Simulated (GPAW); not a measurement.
Pb:

```
Pb
1.0
     3.48000    0.00000    0.00000
    -1.74000    3.01377    0.00000
     0.00000    0.00000    5.59000
Pb
2
Direct
  0.66667 0.33333 0.75000
  0.33333 0.66667 0.25000
```

This isn't the form of Pb at room conditions, which is fcc.

| Item | Value |
| --- | --- |
| Program | GPAW 26.7.0 |
| Task | relaxation of cell and atoms |
| Functional | PBEsol |
| Dispersion | D3 |
| Potentials or basis | PAW data sets generated in the run's folder for this functional |
| Cutoff | 600 eV |
| Basis | pw |
| k mesh | 7 × 7 × 4 |
| Occupations | fermi-dirac, width 0.05 eV |
| Spin | no spin polarisation |

At the start: pressure -0.9 GPa; volume 29.31 Å³/atom.

Problem. How do energy, volume and symmetry change on relaxing?

Solution. Over 5 steps the energy falls by 2.6 meV/atom and the volume is 28.83 Å³/atom (-1.7 %); space group P6_3/mmc (No. 194, to 0.05 Å).

The path:
| step | energy change (eV) | largest force (eV/Å) | pressure (GPa) | volume (Å³) |
| --- | --- | --- | --- | --- |
| 1 | 0.0000 | 0.0001 | -0.87 | 58.63 |
| 2 | -0.0014 | 0.0000 | -0.70 | 58.43 |
| 3 | -0.0048 | 0.0000 | 0.15 | 57.46 |
| 4 | -0.0049 | 0.0000 | 0.11 | 57.51 |
| 5 | -0.0052 | 0.0000 | -0.02 | 57.65 |

Final structure:
```
Pb
1.0
     3.47475    0.00000    0.00000
    -1.73737    3.00922    0.00000
     0.00000    0.00000    5.51373
Pb
2
Direct
  0.66667 0.33333 0.75000
  0.33333 0.66667 0.25000
```

Caveat: the real-space grid changes only in steps as the cell moves; pairwise dispersion overbinds metals, which lowers pressure and volume.

Time and hardware: the PBEsol+D3 cell relaxation behind this (2 atoms in its input) took 62 s of wall time on one thread of Arm Neoverse V2. The host was shared, so the time is rough.
